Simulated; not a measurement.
## Bands of TiB

```
CELL_PARAMETERS angstrom
0.00000 2.10100 2.10100
2.10100 0.00000 2.10100
2.10100 2.10100 0.00000
ATOMIC_POSITIONS crystal
Ti 0.75000 0.75000 0.75000
B 0.00000 0.00000 0.00000
```

Atoms are numbered in the order listed.

The cell is a database entry far from equilibrium at this level of theory, probably a faulty or high-pressure entry; it serves as a test geometry alone. It is an old determination, and later ones may differ.

Spin polarisation is left out, and whether a magnetic state lies lower isn't shown here.

Method: DFT, PBE, all-electron LAPW, scalar-relativistic.

The runs use a Γ-centred 13×13×13 k mesh, Fermi–Dirac smearing of 0.05 eV, basis error target 0.25 meV/atom, no spin polarisation.

Points in fractions of the reciprocal vectors of this cell: Γ (0, 0, 0), X (-0.5, -0.5, 0), U (-0.375, -0.375, 0.25), K (-0.375, 0, 0.375), L (0, 0, 0.5), W (-0.5, -0.25, 0.25). The path joins them by straight lines in the order Γ–X–U–K–Γ–L–W–X; legs that retrace an earlier one aren't tabulated. Energies are in eV from the Fermi level.

(1) List the levels at W between -5 and 5 eV.

(2) List the levels at L between -5 and 5 eV.

(3) List the levels at Γ between -5 and 5 eV.

(4) What is the band gap?

Answers

(1) -4.11, -3.38, -0.10, 0.18, 2.29, 3.85.

(2) -2.45, -1.21 (×2), 4.24 (×2).

(3) -1.91 (×3), 3.34 (×2).

(4) none: with an odd electron count and no spin polarisation the bands can't all be full, a metal in this set-up (spin order or a larger cell could open a gap).

Time and hardware: the run behind this (2 atoms in its input) needed 17 s of wall time on one thread (processor not recorded). The program was a development build.
